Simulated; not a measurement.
**ZrW2: input and output**

Input file of the program:

```yaml
crystal:
  lattice:
    - [0.0, 3.81690312, 3.81690312]
    - [3.81690312, 0.0, 3.81690312]
    - [3.81690312, 3.81690312, 0.0]
  atoms:
    - { symbol: Zr, position: [0.0, 0.0, 0.0] }
    - { symbol: Zr, position: [0.25, 0.25, 0.25] }
    - { symbol: W, position: [0.625, 0.625, 0.625] }
    - { symbol: W, position: [0.125, 0.625, 0.625] }
    - { symbol: W, position: [0.625, 0.625, 0.125] }
    - { symbol: W, position: [0.625, 0.125, 0.625] }
  symmetry: { tolerance: 0.0003 }
kpoints:
  mp_grid: { grid: [8, 8, 8], shift: [0, 0, 0] }
  band_path:
    path:
      - [0.0, 0.0, 0.0]
      - [0.5, 0.0, 0.5]
      - [0.625, 0.25, 0.625]
      - [0.375, 0.375, 0.75]
      - [0.0, 0.0, 0.0]
      - [0.5, 0.5, 0.5]
      - [0.5, 0.25, 0.75]
      - [0.5, 0.0, 0.5]
    npoints: 8
magnetization:
  spin_polarized: false
scf:
  occupations: { method: fermi_dirac }
  lower_state_search: "off"
  max_iter: 200
hamiltonian:
  pseudopotentials: { kind: paw }
  xc: pbesol
basis:
  ecutwfc: 420
  fft_grid_basis: typed
output:
  forces: true
  stress: true
  eigenvalues: true
  bader: true
  populations: true
  elf: true
  write_potential: true
  volumetric_format: npy
  dos:
    e_range: [-12, 8]
    de: 0.05
    projected: { site_lists: { W: [W], Zr: [Zr] } }
checkpoint:
  read: saved_state
```

The run starts from an earlier solution of this cell. 

Output (shortened):

```
Pseudopotentials: kind: paw
Pseudopotential: Zr, paw, valence charge 12, recommended cutoff 420 eV (normal), Zr.paw
Pseudopotential: W, paw, valence charge 14, recommended cutoff 420 eV (normal), W.paw
Functional definition: PBEsol
  exchange = pbesol_x
  correlation = pbesol_c
Crystal: 6 atoms, lattice volume = 111.215 Å³
Basis set: ecut = 420 eV, 2109 PW (Γ), exchange–correlation on 80×80×80 points (8 copies of the dense FFT grid, shifted against one another)
Bands: 48, of which v1, the nominal top of the filled ones, is band 40 counted from 1 (39 counted from 0)
Symmetry: 48 space group operations
Space group: Fd-3m (ITA 227), of the structure as read, at distance tolerance 1.4e-3 Å
k-points: 29 of 512
Initial density: read from a saved state, or passed on in memory by an earlier SCF of this step, an earlier step, the calling program or the single point that the run made first
Functional: x = pbesol(κ = 0.804, μ = 0.1235), c = pbesol(β = 0.046)
SCF iter   1: F=—  Δρ=1.33e-3  dr2=4.04e-3
SCF iter   2: F=—  Δρ=6.14e-4  dr2=3.43e-4
SCF iter   3: F=—  Δρ=2.41e-4  dr2=4.73e-5
SCF iter   4: F=—  Δρ=3.36e-5  dr2=9.16e-7
SCF iter   5: F=-49284.3534 eV  Δρ=4.51e-6  dr2=2.64e-8
Free energy (F): -49284.3534 eV
Harris-Foulkes:  -49284.3534 eV  (|F-HF|=1.78e-8)
Internal energy: -49284.2620 eV  (E = F + TS)
E sigma→0 (E₀):  -49284.3077 eV
Entropy (-TS):   -0.0914 eV (-15.240 meV/atom)
Fermi energy:    18.0124 eV
--- Stress (GPa, compression-positive) ---
       -4.6786       0.0000       0.0000
        0.0000      -4.6786       0.0000
        0.0000       0.0000      -4.6786
  P = ⅓ Tr σ = -4.6786 GPa (-46.786 kbar)
--- Löwdin populations: 6 sites ---
  site symbol       q [e]
     0     Zr     11.8072
     1     Zr     11.8072
     2      W     13.9318
     3      W     13.9318
     4      W     13.9318
     5      W     13.9318
  spilling = 0.0082 (of n_electrons = 80.0000)
--- Bader charges: 6 sites ---
  site symbol  charge [e]  shift [e]
     0     Zr      1.3525     0.0000
     1     Zr      1.3525     0.0000
     2      W     -0.6763     0.0000
     3      W     -0.6762     0.0000
     4      W     -0.6763     0.0000
     5      W     -0.6763     0.0000
```

Origin: a database entry at a rescaled volume.

Cost: the run behind this (6 atoms in its input) took 57 s of wall time on one thread (processor not recorded). The program was a development build.
